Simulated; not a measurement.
# TaNi₃: phonons across the zone

The calculation used an electronic-structure code, DFT PBE, scalar-relativistic, plane waves, PAW. Cutoff 420 eV, 10×8×8 k-points (Γ-centred), Fermi-Dirac smearing of 0.15 eV. No spin polarisation. Phonons by linear response, acoustic sum rule imposed.

The cell, relaxed at this level:
```
CELL_PARAMETERS angstrom
4.25188 0.00000 0.00000
0.00000 5.12394 0.00000
0.00000 0.00000 4.55101
ATOMIC_POSITIONS crystal
Ta 0.00000 0.00000 0.84848
Ta 0.50000 0.50000 0.15152
Ni 0.50000 0.00000 0.18039
Ni 0.00000 0.50000 0.81961
Ni 0.00000 0.24963 0.34066
Ni 0.00000 0.75037 0.34066
Ni 0.50000 0.74963 0.65934
Ni 0.50000 0.25037 0.65934
```

It was relaxed at this level from a cell as deposited in COD. In a metal, frequencies and elastic constants depend on the k mesh and the smearing, soft modes and shear constants most. Spin–orbit coupling is left out, which matters for heavy elements. The q mesh is coarse, so values between its points are rough.

Force constants from linear response on a 2×1×2 q mesh.

**Question.** Is the structure dynamically stable on this mesh?

**Answer.** Yes, on this mesh: no mode is imaginary.

**Question.** Give the frequencies (cm⁻¹; i marks imaginary ones) at the irreducible q points, in fractions of the reciprocal vectors.

**Answer.**
```json
{"q": "0.000 0.000 0.000", "star": "1", "frequencies": "0 0 0 105 108 115 144 168 169 174 174 178 179 180 214 221 225 226 233 234 236 250 254 254"}
{"q": "0.000 0.000 -0.500", "star": "1", "frequencies": "75 82 87 92 98 142 145 149 151 173 178 180 183 190 211 213 220 220 220 228 246 250 254 257"}
{"q": "-0.500 0.000 0.000", "star": "1", "frequencies": "79 79 86 86 127 127 161 161 163 163 178 178 184 184 201 201 208 208 235 235 250 250 262 262"}
{"q": "-0.500 0.000 -0.500", "star": "1", "frequencies": "101 101 112 112 128 128 144 144 165 165 176 176 182 182 190 190 206 206 234 234 257 257 264 264"}
```

Time and hardware: the PBE phonon run behind this took 18 min of wall time on 4 threads of Intel Xeon 6975P-C (Granite Rapids), with a peak memory of 4.6 GiB. Command: `dft run input.yaml --threads 4 --pin off --max-ram 8192MiB --backend cpu --events-out ev --progress --plain --runs-dir out`. The host was shared with other jobs. The program was a development build.
